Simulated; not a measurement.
Does MgCdTe2 in R3m form from CdTe and MgTe?

Plane-wave DFT with scalar-relativistic PAW potentials, cutoff 420 eV, Γ-centred meshes chosen by cell and gap, Gaussian smearing with energies taken to zero width. Every cell was relaxed (cell and atoms) in a run of its own, within the symmetry of its start. Functional: PBE.

The ternary relaxed to R3m, 4 atoms in the computed cell, a = 4.646 Å, c = 22.688 Å; sites (symmetry × multiplicity) Mg 3m × 3, Cd 3m × 3, Te 3m × 3 + 3m × 3.

Total energies hold large constants for each element; a whole number of eV per atom of each element is taken off below, which cancels in a balanced reaction.

| compound | lowest structure computed | structures tried | V (Å³/atom) | gap on mesh (eV) | E (eV per formula unit, common shift removed) |
| --- | --- | --- | --- | --- | --- |
| MgCdTe2 | R3m | 3 | 35.34 | 1.24 | -2.8534 |
| CdTe | F-43m | 8 | 36.25 | 0.58 | -1.3394 |
| MgTe | P6_3mc | 5 | 34.49 | 2.37 | -1.5250 |

Q: Balance the reaction and work out its energy at 0 K.

A: The balance is CdTe + MgTe → MgCdTe2. ΔE = 0.011 eV per formula unit, 2.8 meV/atom, and the volume changes by -0.1 %. This form of the ternary lies above these binaries, so at 0 K it is at best metastable, by at least this much: a few tens of meV per atom are within reach of entropy at synthesis temperatures (k_BT is 86 meV at 1000 K), though mixing entropy favours a disordered solid solution, not this ordered cell. Against the elements it is bound by 0.67 eV/atom, many times the size of this reaction energy: the binaries together are bound more strongly still, and stability is decided by the small difference. A lower form of a binary that wasn't tried would raise the value, and a lower form of the ternary would lower it.

Spin-orbit coupling is left out, which matters for the bands of heavy elements. An odd mesh misses points on the zone edge, so a gap read on it can be too wide.

Cost: 6 timed runs behind this (inputs of 2 to 4 atoms) needed 5.3 s to 4.6 min of wall time each (median 10 s), on 1 to 4 threads of various Arm Neoverse and Intel Xeon processors (where recorded). Launch command of the longest: `dft run input.yaml --threads 1 --pin off --max-ram 2560MiB --backend cpu --events-out ev --progress --plain --runs-dir out`. Some hosts were shared, so the times are rough. The program was a development build.
